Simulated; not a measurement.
# MoP: consecutive steps of a trajectory

The calculation used DFT PBE, scalar-relativistic, plane waves, PAW. Settings: plane waves to 420 eV, k-mesh 2×2×2 (shifted by 0.5, 0.5, 0.5 steps), Fermi–Dirac smearing 0.16 eV. The mesh is coarse. No spin polarisation.

18 atoms, starting at 1.06 times the perfect crystal's volume (space group P-6m2, the cell as given, not relaxed at this level); Langevin thermostat and barostat at 1800 K (friction 0.02 fs⁻¹), target pressure 0 GPa; 45 steps of 6 fs. The run is short and not equilibrated. The steps keep the starting cell's plane waves. The time step is on the long side.

Positions in Å, velocities in 0.01 Å/fs, forces in eV/Å; dE is the potential energy from the first frame shown.

```xyz
18
Lattice="0.0000 5.6912 3.2532 -4.9287 -2.8456 3.2532 4.9287 -2.8456 3.2532" Properties=species:S:1:pos:R:3:v100:R:3:forces:R:3 pbc="T T T" time_fs=84.00 dE_eV=0.0000 T_K=1266
Mo   -3.3283   -0.0053    3.3381   -0.2447    0.3444    0.4583    1.0141   -0.5300   -0.9225
Mo   -0.0391   -0.1307    6.5754    0.0526   -0.2610   -0.2507    0.2014    2.0453    0.2690
Mo   -0.1956    0.1643    3.3929   -0.4191   -0.3203    0.5764    2.0345   -2.0969   -0.2994
Mo    3.3468    0.0406    3.3620    0.2313   -0.2927   -0.2121    0.0762   -1.3463   -0.4130
Mo   -1.7033    2.9452    3.3774   -0.3077   -0.2372   -0.0363    1.1259   -0.9272   -0.7883
Mo   -1.3354   -2.9000    3.3038   -0.1517   -0.1435    0.3271   -2.7649   -0.0020   -0.7081
Mo    1.8754   -2.7779    3.2299   -0.6287   -0.0085    0.2606   -1.5077    0.3763    1.2268
Mo   -3.2694   -0.0482    6.5514   -0.0759   -0.0076    0.4680    1.0174    0.7287   -1.0591
Mo   -4.9015   -2.8996    3.4131    0.7533   -0.0268   -0.1065   -0.3527   -0.5664   -2.2987
P    -1.6169   -1.1607    4.9106   -1.5847    1.0105    0.0361   -0.5900    1.9439    0.2823
P    -3.2789    1.8361    4.8827    0.1546    0.0276    0.6893    0.2472    0.3940    0.8907
P     1.5242   -0.5148    4.9465   -0.2753    0.3888    0.4134    1.9484   -2.9535   -1.2468
P     0.2131    1.6433    1.6502    0.5805   -0.0172    0.6129   -1.5169    3.4117    0.1143
P     0.2193    1.9456    4.9000   -0.6073   -0.3292   -0.1171   -1.5091    0.3939    1.3191
P     0.0980   -3.8486    4.8133    0.5063    0.4090    0.3255    1.6038   -0.0721    1.5839
P    -1.5603   -1.0638    1.7915   -0.6408    0.1601   -0.1178   -1.1140    1.5387   -0.8927
P     3.2970    1.9490    4.8454    0.6334    1.2898    0.2693   -0.0914   -0.9437    1.6837
P     1.7831   -0.8151    1.5464   -0.6035   -0.5413   -0.0158    0.1777   -1.3946    1.2588
18
Lattice="0.0000 5.6928 3.2541 -4.9301 -2.8464 3.2541 4.9301 -2.8464 3.2541" Properties=species:S:1:pos:R:3:v100:R:3:forces:R:3 pbc="T T T" time_fs=90.00 dE_eV=-0.2051 T_K=1215
Mo   -3.3401    0.0059    3.3661   -0.1233    0.0338    0.4358    0.8843   -0.3266   -1.1634
Mo   -0.0401   -0.1477    6.5706   -0.0794   -0.2915    0.0381    0.3430    2.4755    0.4010
Mo   -0.2218    0.1463    3.4272   -0.4493   -0.2793    0.5122    2.1113   -2.0409   -1.0080
Mo    3.3548    0.0221    3.3487    0.0008   -0.2980   -0.2563   -0.1046   -0.5442   -0.2774
Mo   -1.7077    2.9382    3.3754    0.1778   -0.0109   -0.0570    1.1566   -0.5931   -0.7165
Mo   -1.3482   -2.9061    3.3221   -0.2611   -0.0235    0.2564   -2.7986    0.2746   -0.6775
Mo    1.8367   -2.7802    3.2509   -0.6661   -0.0430    0.4017   -1.1128    0.3592    0.8941
Mo   -3.2677   -0.0417    6.5705    0.1552    0.2201    0.1177    0.7541    0.6572   -0.8243
Mo   -4.8635   -2.9050    3.3986    0.5423   -0.1095   -0.3896   -0.8794    0.0523   -1.7365
P    -1.7213   -1.0961    4.9070   -1.7990    1.0516   -0.1763    0.2739    0.8638    0.5513
P    -3.2535    1.8398    4.9149    0.7110    0.0938    0.3271    0.1155    0.5418    0.7301
P     1.5201   -0.5068    4.9536    0.1520   -0.1189   -0.2480    2.2231   -2.9545   -1.5402
P     0.2380    1.6655    1.6866    0.1902    0.6579    0.5581   -2.1263    2.4897   -0.1691
P     0.1738    1.9256    4.8920   -0.8899   -0.3286   -0.1756   -1.2718    0.6574    1.5199
P     0.1244   -3.8278    4.8334    0.3237    0.2987    0.2789    1.0809   -0.2908    1.3469
P    -1.6001   -1.0463    1.7850   -0.6368    0.4100   -0.1085   -0.7354    1.2789   -0.8180
P     3.3316    2.0257    4.8563    0.4393    1.1582    0.0691   -0.6296   -1.9100    1.8957
P     1.7494   -0.8626    1.5450   -0.4880   -0.9977   -0.0119    0.7161   -0.9901    1.5920
18
Lattice="0.0000 5.6938 3.2547 -4.9310 -2.8469 3.2547 4.9310 -2.8469 3.2547" Properties=species:S:1:pos:R:3:v100:R:3:forces:R:3 pbc="T T T" time_fs=96.00 dE_eV=-0.4500 T_K=1431
Mo   -3.3507   -0.0005    3.3901   -0.2130   -0.2300    0.3343    0.7036    0.2503   -1.4985
Mo   -0.0415   -0.1646    6.5758    0.0437   -0.2632    0.0822    0.7463    2.7459    0.0777
Mo   -0.2349    0.1269    3.4525    0.0119   -0.3610    0.2918    2.0727   -1.7923   -1.6786
Mo    3.3569    0.0175    3.3282    0.0434    0.1564   -0.4442   -0.1950   -0.1064   -0.1941
Mo   -1.6820    2.9411    3.3767    0.6819    0.0912    0.0691    0.8766   -0.5086   -0.9954
Mo   -1.3751   -2.8971    3.3243   -0.6228    0.3391   -0.1952   -2.5635    0.2286   -0.3081
Mo    1.8020   -2.7893    3.2894   -0.4925   -0.2423    0.8467   -0.8711    0.4140    0.3889
Mo   -3.2624   -0.0184    6.5850    0.0306    0.5471    0.3299    0.3900    0.3368   -0.6367
Mo   -4.8377   -2.9185    3.3670    0.3402   -0.3029   -0.6633   -1.1461    0.7084   -0.9705
P    -1.8051   -1.0227    4.8953   -0.8926    1.2997   -0.2162    1.2281   -0.2286    0.8552
P    -3.2160    1.8615    4.9348    0.5366    0.6109    0.2857   -0.1140    0.4754    0.5075
P     1.5331   -0.5151    4.9326    0.2554   -0.1414   -0.4577    2.0397   -2.8102   -1.2498
P     0.2420    1.7155    1.7137   -0.1085    0.8854    0.3221   -2.6649    1.2888   -0.3068
P     0.1209    1.9311    4.8823   -0.8352    0.4899   -0.1727   -0.8611    0.5577    1.5757
P     0.1342   -3.8095    4.8699   -0.0581    0.3169    0.8677    0.4424   -0.4858    0.8981
P    -1.6439   -1.0401    1.7644   -0.7639   -0.1897   -0.5587   -0.2282    1.3663   -0.4981
P     3.3397    2.0682    4.8587   -0.2080    0.2077    0.0071   -0.8045   -2.3282    2.1646
P     1.7213   -0.9306    1.5415   -0.4351   -1.1802   -0.0903    0.9490   -0.1122    1.8688
18
Lattice="0.0000 5.6944 3.2550 -4.9314 -2.8472 3.2550 4.9314 -2.8472 3.2550" Properties=species:S:1:pos:R:3:v100:R:3:forces:R:3 pbc="T T T" time_fs=102.00 dE_eV=-0.7847 T_K=1478
Mo   -3.3572   -0.0097    3.4046   -0.0053   -0.0596    0.1344    0.3663    0.7997   -1.5565
Mo   -0.0395   -0.1724    6.5808    0.0279    0.0044    0.0595    0.8398    2.7331   -0.1487
Mo   -0.2290    0.1099    3.4630    0.1782   -0.1956    0.0392    1.8445   -1.4521   -1.9264
Mo    3.3581    0.0173    3.3001   -0.0131   -0.1545   -0.4991   -0.2223    0.1458    0.0080
Mo   -1.6410    2.9460    3.3793    0.6730    0.0614   -0.0070    0.3247   -0.5305   -1.4406
Mo   -1.4171   -2.8737    3.3195   -0.7610    0.4454    0.0379   -2.1723    0.0658    0.1096
Mo    1.7758   -2.8031    3.3469   -0.3862   -0.2005    1.0374   -0.8791    0.6117   -0.3074
Mo   -3.2598    0.0142    6.6057    0.0594    0.5211    0.3345    0.1498   -0.3299   -0.8670
Mo   -4.8227   -2.9330    3.3261    0.1717   -0.1588   -0.6851   -1.1924    1.0771   -0.1232
P    -1.8549   -0.9592    4.8853   -0.6919    0.7496   -0.0990    1.9738   -0.9913    1.1957
P    -3.1964    1.8981    4.9413    0.1134    0.5763   -0.1064   -0.2438    0.1900    0.2859
P     1.5651   -0.5317    4.8962    0.7550   -0.3934   -0.7103    1.4839   -2.6304   -0.6177
P     0.2078    1.7529    1.7435   -1.0192    0.3000    0.6489   -2.5420    0.7040   -0.4887
P     0.0708    1.9707    4.8764   -0.7917    0.7651   -0.0421   -0.3915   -0.0664    1.5452
P     0.1369   -3.7842    4.9161    0.0862    0.5106    0.6033   -0.2264   -0.7603    0.3349
P    -1.6949   -1.0300    1.7299   -0.8674    0.5367   -0.5326    0.4523    1.4374    0.1641
P     3.3243    2.0571    4.8772   -0.2766   -0.5665    0.5638   -0.3997   -2.1283    1.8661
P     1.7062   -1.0033    1.5569   -0.0852   -1.1244    0.6073    0.8344    1.1245    1.9669
18
Lattice="0.0000 5.6950 3.2553 -4.9320 -2.8475 3.2553 4.9320 -2.8475 3.2553" Properties=species:S:1:pos:R:3:v100:R:3:forces:R:3 pbc="T T T" time_fs=108.00 dE_eV=-1.0684 T_K=1493
Mo   -3.3553   -0.0178    3.4093    0.0649   -0.1979    0.0151   -0.1831    1.2130   -1.4457
Mo   -0.0294   -0.1703    6.5795    0.2995    0.0589   -0.1301    0.5679    2.4639   -0.2089
Mo   -0.2185    0.0932    3.4603    0.1667   -0.3508   -0.1389    1.6066   -1.1161   -1.7831
Mo    3.3571    0.0087    3.2724   -0.0306   -0.1246   -0.4284   -0.0846    0.4394    0.2104
Mo   -1.6053    2.9473    3.3747    0.5037   -0.0222   -0.1579   -0.3018   -0.3552   -1.4990
Mo   -1.4571   -2.8442    3.3205   -0.5604    0.5462   -0.0133   -2.0043   -0.0084    0.2109
Mo    1.7465   -2.8194    3.3971   -0.6006   -0.3221    0.5946   -0.9116    1.0232   -1.2204
Mo   -3.2536    0.0397    6.6184    0.1447    0.3082    0.0637   -0.2462   -0.9858   -0.8677
Mo   -4.8137   -2.9430    3.2804    0.1509   -0.1586   -0.8221   -1.1086    1.2557    0.7826
P    -1.8950   -0.9200    4.8824   -0.5683    0.5176    0.0094    2.7262   -1.4432    1.4818
P    -3.2003    1.9238    4.9303   -0.2197    0.2559   -0.2841   -0.1127   -0.0051    0.2122
P     1.6217   -0.5707    4.8563    1.0382   -0.8748   -0.5748    0.5503   -2.3240    0.0740
P     0.1343    1.7790    1.7707   -1.3585    0.5497    0.2282   -1.7701    0.5421   -0.7188
P     0.0241    2.0073    4.8928   -0.7088    0.3837    0.5401    0.1978   -0.7576    1.2317
P     0.1581   -3.7505    4.9378    0.5401    0.5811    0.0803   -1.0842   -1.2464    0.0941
P    -1.7545   -0.9769    1.6985   -1.0199    1.1669   -0.4528    1.4533    0.6975    0.8976
P     3.3091    2.0194    4.9242   -0.1932   -0.6446    0.8955    0.1393   -1.5714    0.9034
P     1.6986   -1.0647    1.6029   -0.2010   -0.8206    0.8921    0.5656    2.1786    1.6449
18
Lattice="0.0000 5.6950 3.2553 -4.9320 -2.8475 3.2553 4.9320 -2.8475 3.2553" Properties=species:S:1:pos:R:3:v100:R:3:forces:R:3 pbc="T T T" time_fs=114.00 dE_eV=-1.1206 T_K=1114
Mo   -3.3501   -0.0286    3.4046    0.1032   -0.1525   -0.1615   -0.3576    1.5702   -1.0974
Mo   -0.0195   -0.1648    6.5813    0.0236    0.1138    0.1862    0.3751    2.1610   -0.3695
Mo   -0.2123    0.0703    3.4406    0.0395   -0.4016   -0.5095    1.5618   -0.6713   -1.5261
Mo    3.3535    0.0072    3.2482   -0.0825    0.0802   -0.3743    0.0819    0.5511    0.2940
Mo   -1.5836    2.9466    3.3679    0.2047    0.0000   -0.0661   -0.7661   -0.2716   -1.3689
Mo   -1.4934   -2.8220    3.3143   -0.6441    0.1912   -0.1864   -1.8001   -0.0968    0.3813
Mo    1.7104   -2.8397    3.4273   -0.5956   -0.3421    0.3846   -0.7611    1.4651   -2.1468
Mo   -3.2533    0.0506    6.6163   -0.1407    0.0487   -0.1221   -0.4799   -1.2353   -0.5628
Mo   -4.8057   -2.9548    3.2361    0.1126   -0.2288   -0.6322   -1.1280    1.4693    1.5334
P    -1.9038   -0.9074    4.8855    0.2959   -0.1025    0.0997    2.9604   -1.5164    1.5357
P    -3.1953    1.9485    4.9197    0.3900    0.5353   -0.0753   -0.0734   -0.3489    0.1580
P     1.6872   -0.6284    4.8255    1.0471   -1.0112   -0.4043   -0.5021   -1.9067    0.5629
P     0.0485    1.8147    1.7717   -1.4117    0.6109   -0.1941   -0.7842    0.2281   -0.7214
P    -0.0131    2.0288    4.9151   -0.4841    0.2780    0.1690    0.7143   -1.3484    0.8323
P     0.1945   -3.7378    4.9574    0.5733   -0.1938    0.5587   -2.1605   -1.6468   -0.0680
P    -1.7971   -0.9323    1.6778   -0.3189    0.2511   -0.1810    2.3215   -0.0209    1.4935
P     3.3046    1.9739    4.9796    0.0588   -0.8046    0.8491    0.2715   -0.8583   -0.1916
P     1.6656   -1.0943    1.6456   -0.9004   -0.1373    0.4950    0.5263    2.4767    1.2616
18
Lattice="0.0000 5.6952 3.2555 -4.9322 -2.8476 3.2555 4.9322 -2.8476 3.2555" Properties=species:S:1:pos:R:3:v100:R:3:forces:R:3 pbc="T T T" time_fs=120.00 dE_eV=-1.2292 T_K=1354
Mo   -3.3473   -0.0354    3.3900    0.0087   -0.0733   -0.3086    0.0758    1.5861   -0.3840
Mo   -0.0169   -0.1501    6.6034    0.0620    0.3662    0.5266    0.3288    1.8592   -0.7817
Mo   -0.2072    0.0532    3.4142    0.1323   -0.1579   -0.3665    1.6140   -0.3998   -1.2824
Mo    3.3563    0.0191    3.2262    0.1676    0.3074   -0.3603    0.0151    0.2461    0.4360
Mo   -1.5712    2.9516    3.3621    0.2054    0.1501   -0.1246   -0.9253   -0.6845   -1.1327
Mo   -1.5336   -2.8186    3.3073   -0.6803   -0.0790   -0.0498   -1.3352   -0.2366    0.4996
Mo    1.6650   -2.8631    3.4540   -0.8964   -0.4283    0.4823    0.0591    1.5679   -2.8141
Mo   -3.2645    0.0513    6.6043   -0.2266   -0.0230   -0.2766   -0.4365   -1.1434   -0.1910
Mo   -4.8065   -2.9632    3.2061   -0.1301   -0.0481   -0.3550   -1.0999    1.5076    2.0916
P    -1.8749   -0.9316    4.8977    0.6126   -0.6442    0.2642    2.3507   -0.8707    1.1386
P    -3.1785    1.9890    4.9101    0.1527    0.7545   -0.2482   -0.3142   -0.9821    0.1930
P     1.7476   -0.6920    4.8151    0.8834   -1.0678    0.0699   -1.3587   -1.4952    0.7654
P    -0.0383    1.8512    1.7382   -1.3808    0.5658   -0.9045    0.2974   -0.1584   -0.5098
P    -0.0280    2.0215    4.9265    0.0047   -0.5422    0.1865    0.8963   -1.5197    0.6662
P     0.2234   -3.7527    4.9744    0.3061   -0.3133    0.0020   -3.0544   -1.8320   -0.0425
P    -1.8020   -0.9431    1.6782    0.1596   -0.5921    0.2009    2.3426    0.1674    1.5951
P     3.3093    1.9075    5.0215    0.0674   -1.3126    0.4619    0.0282    0.2114   -1.0411
P     1.6232   -1.0992    1.6873   -0.5183   -0.0540    0.8501    0.5160    2.1767    0.7938
```

**Question.** What is the next frame? The thermostat's random kicks make it one of many possible.

**Answer.**
```xyz
18
Lattice="0.0000 5.6961 3.2560 -4.9330 -2.8481 3.2560 4.9330 -2.8481 3.2560" Properties=species:S:1:pos:R:3:v100:R:3:forces:R:3 pbc="T T T" time_fs=126.00 dE_eV=-1.2487 T_K=1800
Mo   -3.3440   -0.0317    3.3741    0.1318    0.1903   -0.2236    0.4905    1.3500    0.1220
Mo   -0.0136   -0.1294    6.6319    0.0455    0.3179    0.3757    0.1777    1.5914   -1.2755
Mo   -0.1966    0.0470    3.3862    0.2229   -0.0468   -0.5741    1.6376   -0.2915   -0.8554
Mo    3.3681    0.0240    3.2065    0.1963   -0.1586   -0.3034   -0.3803   -0.1898    0.7430
Mo   -1.5656    2.9568    3.3539    0.0025   -0.0120   -0.1467   -0.5574   -1.3861   -0.4236
Mo   -1.5754   -2.8299    3.3139   -0.6901   -0.2862    0.2529   -0.8244   -0.3774    0.4814
Mo    1.6093   -2.8729    3.4924   -0.9230    0.1077    0.7604    1.5409    1.2960   -3.3635
Mo   -3.2728    0.0431    6.5761   -0.0344   -0.2359   -0.6782   -0.5072   -0.7090    0.5274
Mo   -4.8161   -2.9598    3.1895   -0.1650    0.1723   -0.2022   -1.0821    1.2465    2.4801
P    -1.8293   -0.9761    4.9130    0.8445   -0.7371    0.1644    1.5601    0.1664    0.5544
P    -3.1750    2.0451    4.8993   -0.0321    1.0321   -0.1245   -0.4568   -1.7269    0.3313
P     1.8058   -0.7640    4.8365    0.9907   -1.2814    0.6138   -1.9476   -0.9957    0.7198
P    -0.1089    1.8766    1.6786   -0.8796    0.2374   -1.0474    1.2707   -0.5181   -0.0313
P    -0.0106    1.9931    4.9733    0.5502   -0.3978    1.2906    0.6308   -1.3511    0.0699
P     0.2233   -3.7740    4.9747   -0.3563   -0.3852    0.0334   -3.5379   -1.9154    0.5039
P    -1.7885   -0.9803    1.7136    0.2509   -0.5867    0.9217    1.8311    0.7425    1.0848
P     3.3091    1.8298    5.0384   -0.1112   -1.1668    0.0260   -0.1923    1.5111   -1.5572
P     1.5903   -1.0865    1.7594   -0.6021    0.4268    1.4570    0.3467    1.5573   -0.1118
```

Cost: 1 run of about 18 core-minutes (earlier runs that led there not counted), on Arm Neoverse N1 (shared hosts).